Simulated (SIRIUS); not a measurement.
YN under changes of volume

One of the cells (18.567 Å³/atom); the others are scaled copies at fixed shape and fractional positions:

```xyz
2
Lattice="0.0000 2.6480 2.6480 2.6480 0.0000 2.6480 2.6480 2.6480 0.0000" Properties=species:S:1:pos:R:3 pbc="T T T"
Y     0.0000    0.0000    0.0000
N     1.3240    1.3240    1.3240
```

The cell comes from a database or a generator and needn't be the stable form of this composition.

| Quantity | Value |
| --- | --- |
| Program | SIRIUS 7.12.0 |
| Functional | LDA |
| Potentials or basis | all-electron FP-LAPW |
| Cutoff | 261 eV |
| Basis | apw+lo standard |
| k mesh | 9 × 9 × 9 |
| Occupations | fermi-dirac, width 0.05 eV |
| Spin | no spin polarisation |

| volume (Å³/atom) | energy over the lowest point (meV/atom) | gap on the mesh (eV) |
| --- | --- | --- |
| 17.453 | 0.00 | 2.17 |
| 17.825 | 3.44 | 2.11 |
| 18.196 | 12.46 | 2.06 |
| 18.567 | 26.44 | 2.01 |
| 18.939 | 45.04 | 1.97 |
| 19.310 | 67.74 | 1.92 |
| 19.681 | ? | ? |

What does the run at 19.681 Å³/atom give?

Energy over the lowest point 94.15 meV/atom; gap on the mesh 1.87 eV.

Worked out: A Birch-Murnaghan fit of order 3 (a polynomial in V^(-2/3)) to the other rows has its minimum at 17.42 Å³/atom, just outside them, with B0 = V·E''(V) = 125 GPa and B' = 3.6. It gives 94.17 meV/atom at 19.681 Å³/atom, against the run's 94.15. A straight line through the other rows of the gap, of slope -2.43 eV per unit of ln V, extrapolates to 1.87 eV, against the run's 1.87.

Energies are extrapolated to zero smearing.

Caveats: an odd mesh through Γ misses points on the zone boundary, where band edges often lie. Spin-orbit coupling on Y is left out.

Cost: 7 timed runs behind this (LDA equation of state; inputs of 2 atoms) took 86 s to 1.8 min of wall time each (median 92 s), on one thread of Arm Neoverse V1. The hosts were shared with other jobs, which can slow a run.
